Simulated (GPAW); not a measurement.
C:

```
CELL_PARAMETERS angstrom
2.52210 0.00000 0.00000
-1.26105 2.18420 0.00000
0.00000 0.00000 8.23710
ATOMIC_POSITIONS crystal
C 0.66667 0.33333 0.84375
C 0.33333 0.66667 0.34375
C 0.66667 0.33333 0.65625
C 0.33333 0.66667 0.15625
C 0.00000 0.00000 0.90625
C 0.00000 0.00000 0.40625
C 0.00000 0.00000 0.59375
C 0.00000 0.00000 0.09375
```

This is a hexagonal form of diamond, not graphite.

* Program: GPAW 26.7.0
* Task: relaxation of cell and atoms
* Functional: r2SCAN
* Dispersion: D3(BJ)
* Potentials or basis: GPAW PAW data sets (gpaw-data 1.2.1)
* Cutoff: 800 eV
* Basis: pw
* k mesh: 7 × 7 × 2
* Occupations: fermi-dirac, width 0.05 eV
* Spin: no spin polarisation

At the start: pressure -5.1 GPa; volume 5.67 Å³/atom.

**Question.** Where does the relaxation end?

**Answer.** Over 7 steps the energy falls by 3.3 meV/atom and the volume is 5.60 Å³/atom (-1.2 %); space group P6_3/mmc (No. 194, to 0.05 Å).

Step by step:
| step | energy change (eV) | largest force (eV/Å) | pressure (GPa) | volume (Å³) |
| --- | --- | --- | --- | --- |
| 1 | 0.0000 | 0.3602 | -5.11 | 45.38 |
| 2 | -0.0117 | 0.0954 | -4.72 | 45.33 |
| 3 | -0.0162 | 0.0685 | -4.00 | 45.26 |
| 4 | -0.0199 | 0.1393 | -2.95 | 45.15 |
| 5 | -0.0248 | 0.1551 | -0.91 | 44.95 |
| 6 | -0.0263 | 0.0735 | 0.09 | 44.84 |
| 7 | -0.0266 | 0.0106 | 0.18 | 44.83 |

Final structure:
```yaml
crystal:
  lattice:
    - [2.50364, 0.00000, 0.00000]
    - [-1.25182, 2.16822, 0.00000]
    - [0.00000, 0.00000, 8.25925]
  atoms:
    - { symbol: C, position: [0.66667, 0.33333, 0.84452] }
    - { symbol: C, position: [0.33333, 0.66667, 0.34452] }
    - { symbol: C, position: [0.66667, 0.33333, 0.65548] }
    - { symbol: C, position: [0.33333, 0.66667, 0.15548] }
    - { symbol: C, position: [0.00000, 0.00000, 0.90709] }
    - { symbol: C, position: [0.00000, 0.00000, 0.40709] }
    - { symbol: C, position: [0.00000, 0.00000, 0.59291] }
    - { symbol: C, position: [0.00000, 0.00000, 0.09291] }
```

Caveat: the k mesh is coarse; the real-space grid changes only in steps as the cell moves; the PAW data sets were made with another functional, which shifts forces and pressure a little.

Cost: the r2SCAN+D3(BJ) cell relaxation behind this (8 atoms in its input) took 11 min on one thread of Arm Neoverse V1. The host was shared, so the time is rough.
